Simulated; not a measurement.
YP, DFT, PBEsol, PAW with the program's default frozen-core files, scalar-relativistic, run on 1 thread of Arm Neoverse V1 on a shared host.

The cell is COD entry 1537922, as deposited and not checked against the literature; nothing was relaxed.

Command: `dft run input.yaml --threads 1 --pin off --max-ram 2048MiB --backend cpu --events-out ev --progress --plain --runs-dir out`

```yaml
crystal:
  lattice:
    - [0.0, 2.831, 2.831]
    - [2.831, 0.0, 2.831]
    - [2.831, 2.831, 0.0]
  atoms:
    - { symbol: "Y", position: [0.5, 0.5, 0.5] }
    - { symbol: P, position: [0.0, 0.0, 0.0] }
kpoints:
  mp_grid: { grid: [10, 10, 10] }
  band_path:
    path:
      - [0.0, 0.0, 0.0]
      - [0.5, 0.0, 0.5]
      - [0.625, 0.25, 0.625]
      - [0.375, 0.375, 0.75]
      - [0.0, 0.0, 0.0]
      - [0.5, 0.5, 0.5]
      - [0.5, 0.25, 0.75]
      - [0.5, 0.0, 0.5]
    npoints: 5
scf:
  occupations: { method: fermi_dirac, width: 0.05 }
hamiltonian:
  xc: pbesol
  pseudopotentials: { kind: paw }
output:
  forces: true
  stress: true
  eigenvalues: true
  efg: { contact_densities: true }
```

**Question.** How large is the problem that the program sets up?

**Answer.** 47 irreducible k-points, 893 plane waves at Γ, 12 bands.

**Question.** Estimate the wall time and the peak memory.

**Answer.** 3.7 s of wall time for 6 SCF iterations, with a peak of 0.35 GiB. Times on shared machines scatter by tens of per cent.

**Question.** And the same cell and mesh by full-potential LAPW, asked for forces, stress, eigenvalues and the same band path, on the same hardware?

**Answer.** 9.2 s, peak memory 0.28 GiB.
